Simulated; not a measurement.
Crystal: CuO.

```
Cu O
1.0
     2.34465   -1.71340    0.00000
     2.34465    1.71340    0.00000
    -0.86055    0.00000    5.05944
Cu O
2 2
Cartesian
  1.1723 0.8457 0.0000
  0.7420 -0.8457 2.5297
  2.0724 -0.2841 1.2836
  1.6421 0.2841 3.8133
```

- Program: an electronic-structure code
- Task: relaxation of cell and atoms
- Functional: PBEsol
- Dispersion: D3(BJ)
- Potentials or basis: built-in PAW
- Cutoff: 420 eV (not typed: the program's choice for these potentials)
- k mesh: 10 × 10 × 5
- Occupations: fermi-dirac, width 0.05 eV
- Spin: no spin polarisation

At the start: volume 10.16 Å³/atom.

Task: Where does the relaxation end?

Result: It ends after 23 steps and the volume is 10.43 Å³/atom (+2.6 %); space group P4_2/mmc (No. 131, to 0.05 Å).

The path:
```csv
step,energy change (eV),largest force (eV/Å),volume (Å³)
1,0.0000,0.7571,40.65
2,-0.0521,0.6021,40.05
3,-0.1081,0.1210,39.44
4,-0.1182,0.0068,40.10
5,-0.1212,0.0381,40.84
6,-0.1233,0.0021,40.77
7,-0.1232,0.0004,40.80
8,-0.1367,0.0011,40.80
9,-0.1437,0.0053,41.21
10,-0.1431,0.0290,41.56
11,-0.1441,0.0011,41.43
12,-0.1527,0.0020,41.43
13,-0.1550,0.0009,41.59
14,-0.1554,0.0007,41.62
15,-0.1553,0.0004,41.65
16,-0.1582,0.0010,41.65
17,-0.1589,0.0009,41.69
18,-0.1589,0.0004,41.70
19,-0.1596,0.0006,41.70
20,-0.1598,0.0027,41.71
21,-0.1599,0.0029,41.71
22,-0.1599,0.0026,41.72
23,-0.1599,0.0027,41.72
```

Final structure:
```cif
data_structure
_symmetry_space_group_name_H-M 'P 1'
_symmetry_Int_Tables_number 1
_cell_length_a 2.8641
_cell_length_b 2.8641
_cell_length_c 5.0855
_cell_angle_alpha 89.994
_cell_angle_beta 89.994
_cell_angle_gamma 89.612
_cell_volume 41.72
loop_
_atom_site_label
_atom_site_type_symbol
_atom_site_fract_x
_atom_site_fract_y
_atom_site_fract_z
_atom_site_occupancy
Cu1 Cu 0.99425 0.49425 0.00185 1
Cu2 Cu 0.49425 0.99425 0.50185 1
O1 O 0.49410 0.49440 0.25185 1
O2 O 0.49440 0.49410 0.75185 1
```

Caveat: the plane-wave basis is chosen anew once the cell has moved, so the energies of steps on either side of that aren't comparable; the pressure holds a Pulay correction of +0.7 GPa for the finite cutoff; the run has no spin polarisation; pairwise dispersion overbinds metals, which lowers pressure and volume; the PAW data sets come from PBE, with cores solved anew for the run's functional, which leaves a small shift of forces and pressure.

Time and hardware: the PBEsol+D3(BJ) cell relaxation behind this (4 atoms in its input) took 3.6 min of wall time on 2 threads of Arm Neoverse V1, with a peak memory of 0.42 GiB. Launch command: `dft run input.yaml --threads 2 --pin off --max-ram 5632MiB --backend cpu --events-out ev --progress --plain --runs-dir out`. The host was shared with other jobs. The program was a development build.
